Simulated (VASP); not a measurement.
# Al2O3 (R-3) in VASP: a series of runs, part 2 of 2

VASP 6.6.1.

## Step 3: Band structure, LDA

POSCAR reads:

```
Al2O3
1.0
    2.3988000139      1.3849478338      4.4627087000
   -2.3988000139      1.3849478338      4.4627087000
    0.0000000000     -2.7698956675      4.4627087000
Al O
4 6
Direct
    0.6931981500      0.6931981500      0.6931981500
    0.3068018500      0.3068018500      0.3068018500
    0.5000000000      0.5000000000      0.5000000000
    0.0000000000      0.0000000000      0.0000000000
    0.1079725200      0.3960377100      0.7203614700
    0.2796385300      0.8920274800      0.6039622900
    0.6039622900      0.2796385300      0.8920274800
    0.3960377100      0.7203614700      0.1079725200
    0.7203614700      0.1079725200      0.3960377100
    0.8920274800      0.6039622900      0.2796385300
```

INCAR.step1 reads:

```
SYSTEM = Al2O3
ALGO     = Fast           ! electronic algorithm
EDIFF    = 1E-6           ! SCF threshold, eV
ENCUT    = 520            ! plane-wave cutoff, eV
GGA      = CA             ! functional
ISIF     = 2              ! what is computed and relaxed
ISMEAR   = -1             ! smearing method
LASPH    = .True.         ! aspherical terms in the spheres
LCHARG   = .True.         ! write CHGCAR
LREAL    = .False.        ! projectors in reciprocal space
LWAVE    = .False.        ! write WAVECAR
NBANDS   = 35             ! bands
NELM     = 80             ! most SCF steps
PREC     = Accurate       ! precision mode
SIGMA    = 0.05           ! smearing width, eV
```

KPOINTS.step1 reads:

```
k-points
0
Gamma
  7 7 7
  0 0 0
```

INCAR.step2 reads:

```
SYSTEM = Al2O3
ALGO     = Fast           ! electronic algorithm
EDIFF    = 1E-6           ! SCF threshold, eV
ENCUT    = 520            ! plane-wave cutoff, eV
GGA      = CA             ! functional
ICHARG   = 11             ! starting density
ISIF     = 2              ! what is computed and relaxed
ISMEAR   = 0              ! smearing method
LASPH    = .True.         ! aspherical terms in the spheres
LCHARG   = .False.        ! write CHGCAR
LREAL    = .False.        ! projectors in reciprocal space
LWAVE    = .False.        ! write WAVECAR
NBANDS   = 35             ! bands
NELM     = 80             ! most SCF steps
PREC     = Accurate       ! precision mode
SIGMA    = 0.05           ! smearing width, eV
```

KPOINTS.step2 reads:

```
path GLB1,BZGX,QFP1Z,LP
10
line-mode
reciprocal
 0.0000000000  0.0000000000  0.0000000000  G
 0.5000000000  0.0000000000  0.0000000000  L

 0.5000000000  0.0000000000  0.0000000000  L
 0.5000000000  0.2308730922 -0.2308730922  B1

 0.7691269078  0.5000000000  0.2308730922  B
 0.5000000000  0.5000000000  0.5000000000  Z

 0.5000000000  0.5000000000  0.5000000000  Z
 0.0000000000  0.0000000000  0.0000000000  G

 0.0000000000  0.0000000000  0.0000000000  G
 0.3654365461  0.0000000000 -0.3654365461  X

 0.6345634539  0.3654365461  0.0000000000  Q
 0.5000000000  0.5000000000  0.0000000000  F

 0.5000000000  0.5000000000  0.0000000000  F
 0.6345634539  0.6345634539  0.2308730922  P1

 0.6345634539  0.6345634539  0.2308730922  P1
 0.5000000000  0.5000000000  0.5000000000  Z

 0.5000000000  0.0000000000  0.0000000000  L
 0.7691269078  0.3654365461  0.3654365461  P
```

Potentials or basis: VASP PAW LDA potentials, release 64 (Al, O).

Started as:

```bash
$ cat potpaw_LDA.64/Al/POTCAR potpaw_LDA.64/O/POTCAR > POTCAR
$ cp INCAR.step1 INCAR
$ cp KPOINTS.step1 KPOINTS
$ mpirun -np 1 vasp_std > vasp.out
$ cp INCAR.step2 INCAR
$ cp KPOINTS.step2 KPOINTS
$ mpirun -np 1 vasp_std > vasp.out
```

Run time: 3.2 min. Hardware: 1 thread of Intel Xeon 6975P-C (Granite Rapids), shared host; peak memory 0.31 GiB.

It converged, with:

| Quantity | Value |
| --- | --- |
| Band gap on the k mesh | 5.99 eV, indirect (least direct gap 6.01 eV) |
| Band gap along the path | 5.98 eV, indirect (least direct gap 6.01 eV) |

Levels at the corners of the path, in eV from the valence-band top:
```
point  band 20  band 21  band 22  band 23  band 24  band 25  band 26  band 27  band 28  band 29
    Γ    -0.78    -0.78    -0.05    -0.02    -0.02     5.98     8.82    10.64    11.49    11.50
    L    -1.01    -1.00    -0.90    -0.23    -0.23     8.96     9.10     9.31     9.49    11.37
    L    -1.01    -1.00    -0.90    -0.23    -0.23     8.96     9.10     9.31     9.49    11.37
   B1    -1.06    -0.87    -0.80    -0.52    -0.30     9.01     9.29     9.66    10.07    10.20
    B    -1.06    -0.87    -0.80    -0.52    -0.30     9.01     9.29     9.66    10.07    10.20
    Z    -1.41    -0.82    -0.82    -0.07    -0.07     8.17     8.20    10.32    11.27    12.15
    Z    -1.41    -0.82    -0.82    -0.07    -0.07     8.17     8.20    10.32    11.27    12.15
    Γ    -0.78    -0.78    -0.05    -0.02    -0.02     5.98     8.82    10.64    11.49    11.50
    Γ    -0.78    -0.78    -0.05    -0.02    -0.02     5.98     8.82    10.64    11.49    11.50
    X    -1.01    -0.87    -0.73    -0.45    -0.32     8.77     9.29     9.56     9.95    10.25
    Q    -1.01    -0.87    -0.73    -0.45    -0.32     8.77     9.29     9.56     9.95    10.25
    F    -1.18    -0.90    -0.78    -0.45    -0.40     9.15     9.15     9.79    10.18    10.45
    F    -1.18    -0.90    -0.78    -0.45    -0.40     9.15     9.15     9.79    10.18    10.45
   P1    -1.28    -0.93    -0.75    -0.62    -0.33     9.30     9.32     9.68    10.08    10.28
   P1    -1.28    -0.93    -0.75    -0.62    -0.33     9.30     9.32     9.68    10.08    10.28
    Z    -1.41    -0.82    -0.82    -0.07    -0.07     8.17     8.20    10.32    11.27    12.15
    L    -1.01    -1.00    -0.90    -0.23    -0.23     8.96     9.10     9.31     9.49    11.37
    P    -1.28    -0.93    -0.75    -0.62    -0.33     9.30     9.32     9.68    10.08    10.28
```

Caveat: the log is that of the step along the path at fixed density, whose energy, stress, charges and moments have no meaning. As with any semilocal functional, this LDA gap is likely too small.
